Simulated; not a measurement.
# Kick test of a cell of MnPt

It was relaxed at this level from a cell as deposited in COD.

All numbers below come from an electronic-structure code, DFT PBE, scalar-relativistic, plane waves, PAW. Plane waves to 420 eV, a k mesh through Γ of 20×20×16 on the computed 2-atom cell and Gaussian smearing (0.10 eV); collinear spin from starting moments 4.0 0.4 μB.

The cell below (2 atoms, space group P4/mmm (No. 123)) is relaxed within its symmetry.

```xyz
2
Lattice="2.9370 0.0000 0.0000 0.0000 2.9370 0.0000 0.0000 0.0000 3.5055" Properties=species:S:1:pos:R:3 pbc="T T T"
Mn    0.0000    0.0000    0.0000
Pt    1.4685    1.4685    1.7528
```

For the test a repeat of it with 4 atoms (edges 2.94, 3.51, 5.87 Å) was strained at random (σ = 1.5 % a component), the atoms were moved at random (σ = 0.05 Å), and all was relaxed again on a coarse 8×6×4 mesh (in the run’s order of axes) with 0.20 eV smearing, with no symmetry imposed.

Spin–orbit coupling, which can matter for Pt, is left out. The magnetic state reached may not be the lowest.

Question: What happens?

Answer: It returns, within 2 meV/atom of the unmoved cell on that mesh and with the same symmetry when read at 0.1 Å. So it is stable against the distortions that fit this cell and that this random move excites. Modes that don't fit the cell aren't tested.

Wall times, where recorded: PBE single point (4 atoms), 13 s; PBE cell relaxation (2 runs, 2 to 4 atoms), 2.1 to 2.6 min each. They ran on one thread of AMD EPYC 9R45 (Zen 5). This isn't a like-for-like benchmark. The hosts were shared, so the times are rough. The program was a development build.
